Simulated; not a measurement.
LaTe under changes of volume

One of the cells (33.324 Å³/atom); the others are scaled copies at fixed shape and fractional positions:

```
CELL_PARAMETERS angstrom
0.00000 3.21800 3.21800
3.21800 0.00000 3.21800
3.21800 3.21800 0.00000
ATOMIC_POSITIONS crystal
La 0.00000 0.00000 0.00000
Te 0.50000 0.50000 0.50000
```

```yaml
Program: an electronic-structure code
Functional: PBE
Potentials_or_basis: all-electron LAPW, scalar-relativistic
Cutoff: 177 eV (chosen from the basis error)
Basis_error_allowed: 0.0005 eV/atom
k_mesh: 7 × 7 × 7
Occupations: fermi-dirac, width 0.05 eV
Spin: no spin polarisation
```

```csv
volume (Å³/atom),energy over the lowest point (meV/atom),pressure (GPa)
31.325,?,?
31.991,26.05,4.2
32.658,11.89,2.7
33.324,3.41,1.4
33.991,0.00,0.3
34.657,1.16,-0.8
35.324,6.41,-1.7
```

Q: What does the run at 31.325 Å³/atom give?

A: Energy over the lowest point 46.51 meV/atom; pressure 5.8 GPa.

Worked out: A Birch-Murnaghan fit of order 3 (a polynomial in V^(-2/3)) to the other rows has its minimum at 34.15 Å³/atom with B0 = V·E''(V) = 55 GPa and B' = 4.5. It gives 46.50 meV/atom at 31.325 Å³/atom, against the run's 46.51, and -dE/dV = 5.7 GPa, against 5.8.

Energies are extrapolated to zero smearing.

Time and hardware: 7 timed runs behind this (PBE single point; inputs of 2 atoms) took 4.9 to 7.7 s of wall time each (median 5.2 s), on 2 threads of Intel Xeon Platinum 8259CL (Skylake/Cascade Lake). Launch command: `dft run input.yaml --threads 2 --pin off --max-ram 5120MiB --backend cpu --events-out ev --progress --plain --runs-dir out`. The hosts were shared, and the program was a development build.
